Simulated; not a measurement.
# NbP₂: do energies and stresses tell the same story?

Theory: DFT PBEsol, scalar-relativistic, plane waves, PAW.

Cutoff 420 eV; k points 12×12×6 on the computed 6-atom cell (Γ-centred); Gaussian smearing, width 0.10 eV; no spin polarisation.

Relaxed cell: C2/m, a = 8.818 Å, b = 3.240 Å, c = 7.495 Å, α = 90.00°, β = 118.94°, γ = 90.00°, 6 atoms in the primitive cell. Whether it is the stable form of this composition wasn't checked.

Energies at zero smearing and pressures from the stress tensor, at volumes with shape and atoms relaxed:
| V (Å³/atom) | E − E(first) (meV/atom) | P (GPa) |
| --- | --- | --- |
| 14.682 | 0.00 | 11.52 |
| 15.150 | -24.40 | 5.32 |
| 15.619 | -31.97 | -0.01 |
| 16.087 | -25.11 | -4.58 |
| 16.556 | -5.86 | -8.49 |

Q: Check P = −dE/dV between neighbouring volumes, and get the bulk modulus from the pressures alone.

A: With 1 eV/Å³ = 160.2 GPa:
```csv
middle V (Å³/atom),−ΔE/ΔV (GPa),mean P (GPa)
14.916,8.342,8.421
15.385,2.590,2.656
15.853,-2.348,-2.292
16.322,-6.580,-6.532
```

The two differ by 0.08 GPa at most. The mean of two end pressures misses the average over a step by about ΔV² P″/12, up to 0.08 GPa here; with that taken off 0.00 GPa remains. Around V = 15.619 Å³/atom, the two neighbours give B = −V ΔP/ΔV = 15.619 × 9.90 / 0.937 = 164.9 GPa, against B0 = 164.2 GPa from the Birch–Murnaghan fit of the energies.

Timing: 5 of the runs behind this (inputs of 6 atoms) needed 90 s to 3.6 min of wall time each (median 3.3 min), on one thread of AMD EPYC 9R45 (Zen 5) or Intel Xeon Platinum 8375C (Ice Lake). The hosts were shared with other jobs. The program was a development build.
